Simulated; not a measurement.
## Does relaxation matter for the field gradients of SnI₄?

Start: a structure deposited in the COD, taken as it stands.

Space group Pa-3 (No. 205); a = 12.2600 Å.

| site | Wyckoff | site symmetry | x | y | z |
| --- | --- | --- | --- | --- | --- |
| Sn | 8c | .3. | 0.1250 | 0.1250 | 0.1250 |
| I9 | 8c | .3. | 0.2520 | 0.2520 | 0.2520 |
| I17 | 24d | 1 | 0.9980 | 0.9980 | 0.2520 |

One atom of each set is listed.

Computed with an electronic-structure code: DFT, PBE, plane waves and PAW, scalar-relativistic, 420 eV cutoff, Γ-centred 3×3×3 k-points, Fermi–Dirac smearing 0.02 eV.

The largest force at the start is 0.13 eV/Å. Relaxing the ions at fixed cell moves them by 0.112 Å at most (atom 20, I) and 0.105 Å rms.

| site | moved (Å) | first shell before | first shell after | V_zz before (10²¹ V/m²) | η before |
| --- | --- | --- | --- | --- | --- |
| Sn | 0.089 | 4 I at 2.70 Å | 4 I at 2.70–2.71 Å | -0.007 | 0.00 |
| I9 | 0.095 | 1 Sn at 2.70 Å | 1 Sn at 2.70 Å | 85.3 | 0.00 |
| I17 | 0.112 | 1 Sn at 2.70 Å | 1 Sn at 2.71 Å | 85.2 | 0.00 |

(1) How do the gradients change?

Results:

(1) 

| site | V_zz after | η after | change of V_zz |
| --- | --- | --- | --- |
| Sn | -0.43 | 0.00 | -0.43 |
| I9 | 86.7 | 0.00 | +1.35 |
| I17 | 84.9 | 0.01 | -0.25 |

The largest change of V_zz is on I9, from 85.3 to 86.7. The whole tensor moves most on I17, by 3.19 along its most changed direction. In per cent, |V_zz| changes by 0 to +2 on I (all sites that start above 0.5).

Without spin–orbit coupling the gradients at and beside I can be off by some per cent, at some sites by more.

Time and hardware: of two timed runs behind this (inputs of 40 atoms), the shorter needed 91 s of wall time and the longer 5.7 min, on 4 threads of Intel Xeon Platinum 8259CL (Skylake/Cascade Lake). Launch command: `dft run input.yaml --threads 4 --pin off --max-ram 10240MiB --backend cpu --events-out ev --progress --plain --runs-dir out`. The hosts were shared, so the times are rough. The program was a development build.
